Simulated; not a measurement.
# A run on TiCo3 that went wrong

Intended: TiCo3, PBE, plane waves and PAW. The input: Its settings were carried over from an input for a code that works in rydberg.

```yaml
crystal:
  lattice:
    - [3.614, 0.0, 0.0]
    - [0.0, 3.614, 0.0]
    - [0.0, 0.0, 3.614]
  atoms:
    - { symbol: Ti, position: [0.0, 0.0, 0.0], spin: -0.44 }
    - { symbol: Co, position: [0.0, 0.5, 0.5], spin: 1.23 }
    - { symbol: Co, position: [0.5, 0.0, 0.5], spin: 1.23 }
    - { symbol: Co, position: [0.5, 0.5, 0.0], spin: 1.23 }
basis:
  ecutwfc: 40
kpoints:
  mp_grid: { grid: [12, 12, 12] }
hamiltonian:
  xc: pbe
scf:
  occupations: { method: gaussian, width: 0.1 }
  max_iter: 91
output:
  forces: true
  stress: true
  eigenvalues: true
  populations: true
magnetization:
  spin_polarized: true
```

Command:

```bash
dft run input.yaml --threads 1 --pin off --max-ram 2560MiB --backend cpu --events-out ev --progress --plain --runs-dir out
```

The program printed:

```text
Error: inconsistent input (basis.ecutwfc, kpoints): the smallest per-k basis holds n_pw = 20 plane waves (k-point 27, counted from 0 among those solved) but the deck needs at least 34 band(s) per channel, and no run solves more bands than the smallest per-k basis has plane waves; raise basis.ecutwfc until the smallest per-k basis, which caps the automatic band count, holds at least 34 plane waves
```

Problem. Name the fault and the cure.

Solution. The fault is a cutoff meant in rydberg typed as eV. A bare number is read in eV; 1 Ry is 13.606 eV. The cure is a cutoff in eV, here the recommended one.

The change to the input (which also takes the iteration limit and starting moments of the reference run):

```diff
 crystal:
   atoms:
-    - { symbol: Ti, position: [0.0, 0.0, 0.0], spin: -0.44 }
-    - { symbol: Co, position: [0.0, 0.5, 0.5], spin: 1.23 }
-    - { symbol: Co, position: [0.5, 0.0, 0.5], spin: 1.23 }
-    - { symbol: Co, position: [0.5, 0.5, 0.0], spin: 1.23 }
+    - { symbol: Ti, position: [0.0, 0.0, 0.0], spin: -0.43 }
+    - { symbol: Co, position: [0.0, 0.5, 0.5], spin: 1.24 }
+    - { symbol: Co, position: [0.5, 0.0, 0.5], spin: 1.24 }
+    - { symbol: Co, position: [0.5, 0.5, 0.0], spin: 1.24 }
 basis:
-  ecutwfc: 40
+  ecutwfc: 420
 scf:
-  max_iter: 91
```

The mended run converges, with a pressure of -1.49 GPa, site moments (μB) Ti -0.40, Co +1.12 (×3).

The mended run took 71 s on 1 thread of Intel(R) Xeon(R) Processor @ 2.50GHz (Skylake/Cascade Lake) (shared host), peak memory 0.61 GiB.